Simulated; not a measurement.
# Hf2Cu

```yaml
crystal:
  lattice:
    - [-1.58475, 1.58475, 5.56665]
    - [1.58475, -1.58475, 5.56665]
    - [1.58475, 1.58475, -5.56665]
  atoms:
    - { symbol: Hf, position: [0.34000, 0.34000, 0.00000] }
    - { symbol: Hf, position: [0.66000, 0.66000, 0.00000] }
    - { symbol: Cu, position: [0.00000, 0.00000, 0.00000] }
```

Atom numbers follow the list: Hf1, Hf2, Cu3.

The cell is COD entry 1524980, as deposited and not checked against the literature; nothing was relaxed.

Spin polarisation is left out, and whether a magnetic state lies lower isn't shown here.

Spin–orbit coupling is left out, though it moves levels of the heavy atoms by tenths of an eV or more.

Method: DFT, PBE, all-electron LAPW, scalar-relativistic.

Settings: a Γ-centred 16×16×16 k mesh, Fermi–Dirac smearing of 0.03 eV, basis error target 1 meV/atom, no spin polarisation.

```json
{
  "Band gap": "none: with an odd electron count and no spin polarisation the bands can't all be full, a metal in this set-up (spin order or a larger cell could open a gap)",
  "Volume per atom": "18.64 Å³"
}
```

(1) Löwdin charges (with 0.31 e of the cell spilling out of the atomic basis, so their sizes and signs hang on that basis): what does the calculation give?

(2) Give the computed value. Stress xx, yy, zz (compression positive).

(3) Predict this quantity. Largest force.

(4) Predict this quantity. Density of states at the Fermi level (0.2 eV bin).

(5) Predict this quantity. Pressure at this cell.

## Answers

(1) Hf1 -0.05, Cu3 0.41 e.

(2) 2.02, 2.02, 2.60 GPa.

(3) 0.711 eV/Å on Hf2.

(4) 1.37 states/eV per cell.

(5) 2.22 GPa.

Time and hardware: the run behind this (3 atoms in its input) needed 6.7 min of wall time on one thread of Arm Neoverse V2, with a peak memory of 2 GiB. Command: `dft run input.yaml --threads 1 --pin off --max-ram 4096MiB --backend cpu --events-out ev --progress --plain --runs-dir out`. The host was shared, so the time is rough. The program was a development build.
